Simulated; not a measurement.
# PtSeS: checking dH/dP = V

Theory: DFT PBE, scalar-relativistic, plane waves, PAW. Settings: 420 eV cutoff, 9×9×4 k-mesh, Gaussian smearing of 0.02 eV, no spin polarisation.

Starting point, cell and atoms relaxed:

```yaml
crystal:
  lattice:
    - [3.66440, 0.00000, 0.00000]
    - [-1.83220, 3.17346, 0.00000]
    - [0.00000, 0.00000, 6.29183]
  atoms:
    - { symbol: Pt, position: [0.33333, 0.66667, 0.00691] }
    - { symbol: Se, position: [0.00000, 0.00000, 0.79492] }
    - { symbol: S, position: [0.66667, 0.33333, 0.19817] }
```

Cell and atoms were relaxed at each target pressure within the start's symmetry (P3m1), at zero temperature; other phases can be more stable under pressure. H = E + PV with P the target; E is the free energy at the smearing used, whose derivative the pressure is, per atom and counted from zero pressure. The mesh named is that at zero pressure; some other pressures ran on another.

Spin-orbit coupling is left out, which matters for the bands and energies of heavy elements.

| P (GPa) | V (Å³/atom) | E − E0 (meV) | H − H0 (meV) |
| --- | --- | --- | --- |
| 0 | 24.389 | 0.0 | 0.0 |
| 1 | 20.830 | 7.9 | 137.9 |
| 4 | 18.538 | 37.7 | 500.5 |
| 12 | 16.905 | 112.5 | 1378.6 |
| 25 | 15.548 | 264.3 | 2690.4 |
| 50 | 14.035 | 607.4 | 4987.6 |

**Question.** Thermodynamics gives dH/dP = V along a relaxed path. Integrate V over P by the trapezoid rule and compare with the computed enthalpies.

**Answer.** With 1 eV/Å³ = 160.22 GPa, each step adds the mean volume times ΔP / 160.22:
```tsv
P (GPa)	∫V dP (meV)	H − H0 (meV)	difference (meV)
1	141.1	137.9	3.2
4	509.7	500.5	9.1
12	1394.6	1378.6	15.9
25	2711.2	2690.4	20.8
50	5019.2	4987.6	31.7
```

V(P) curves upward, so the trapezoid rule runs high; integrating a smooth curve through the same points puts that excess at about 22.7 meV at 50 GPa, against the 31.7 meV found. What is left comes from the shape of V(P) between points this far apart, and from the mesh, the smearing and the stress tolerance.

**Question.** At 50 GPa, how much of the enthalpy change is stored energy and how much is the PV term?

**Answer.** E rises by 607 meV/atom and PV is 50 × 14.035 / 160.22 = 4380 meV/atom, so PV makes 88 % of ΔH. So between rival structures at high pressure a small difference in volume can outweigh the difference in energy: 1 % of this volume is worth 43.8 meV/atom at this pressure.

**Question.** What bulk modulus do the lowest pressures give, and how is the compression shared among the axes?

**Answer.** From the pressures that the runs reached, -0.01 GPa (24.389 Å³) and 1.00 GPa (20.830 Å³), B = −ΔP/Δln V = 1.01 / 0.1577 = 6 GPa, a mean over that range. Where layers or molecules are held by dispersion forces, this functional describes the zero-pressure volume and B poorly. The linear compressibilities −Δln(length)/ΔP are -1.93 along a, -1.93 along b, 160.73 along c (in TPa⁻¹). With fixed angles they add up to 1/B: 156.86 against 156.87. Softest: c, at 102 % of the volume change per axis, while a negative value marks an axis that lengthens under pressure.

**Question.** The gap is 1.025 eV at -0.01 GPa and 0.312 eV at 1.00 GPa. What pressure coefficient and volume deformation potential follow?

**Answer.** dE_g/dP = -709.1 meV/GPa, and a_V = dE_g/d ln V = −B dE_g/dP = 4.52 eV. A gap that closes or barely moves under pressure is usual where the conduction edge lies away from the zone centre, has d character, or where the bands broaden faster than they shift. If the edges move to other points of the zone within the range, this is a mean of two slopes. Gaps are Kohn–Sham gaps over the whole zone.

Timing: 8 of the runs behind this (inputs of 3 atoms) took 14 s to 1.9 min of wall time each (median 65 s), on one thread (processor not recorded). Among them: PBE cell relaxation, 14 s. Launch command of the longest: `dft run input.yaml --threads 1 --pin off --max-ram 1331MiB --backend cpu --events-out ev --progress --plain --runs-dir out`. The program was a development build.
